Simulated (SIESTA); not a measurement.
BaO:

```
Ba O
1.0
     0.00000    2.75000    2.75000
     2.75000    0.00000    2.75000
     2.75000    2.75000    0.00000
Ba O
1 1
Direct
  0.00000 0.00000 0.00000
  0.50000 0.50000 0.50000
```

Base run:

- Program: SIESTA 5.4.2
- Functional: PBEsol
- Potentials or basis: PseudoDojo 0.4 standard (PBEsol files)
- Basis: DZP (energy shift 0.003 Ry; two zetas on semicore shells; d shell added on Ba)
- Grid cutoff: 800 Ry
- Energy shift: 0.003 Ry
- k mesh: 8 × 8 × 8
- Occupations: fermi-dirac, width 0.05 eV
- Spin: no spin polarisation

Its results: band gap on the k mesh 1.77 eV, direct; pressure 0.5 GPa.

Question: The run is repeated on the same cell with these changes: functional from PBEsol to PBE; potentials or basis from PseudoDojo 0.4 standard (PBEsol files) to PseudoDojo 0.4 standard (PBE files). What comes out?

Answer: Band gap on the k mesh 1.88 eV, direct; pressure 4.1 GPa.

Caveats: this set's barium file shifts pressures by up to 1 GPa against other sets; spin-orbit coupling is left out, which moves the levels of the heavy elements; the basis of atomic orbitals isn't converged, which shifts pressures, moduli and gaps; the basis holds too few empty states to meet the f-sum rule, so the spectrum is short of weight at high energy (some runs).

Time and hardware: of two timed runs behind this (inputs of 2 atoms), the shorter took 41 s of wall time and the longer 49 s, on one thread of Arm Neoverse V2. Among them: PBEsol band structure, 41 s. Launch command: `siesta BaO.fdf > BaO.out 2>&1`. The hosts were shared, so the times are rough.
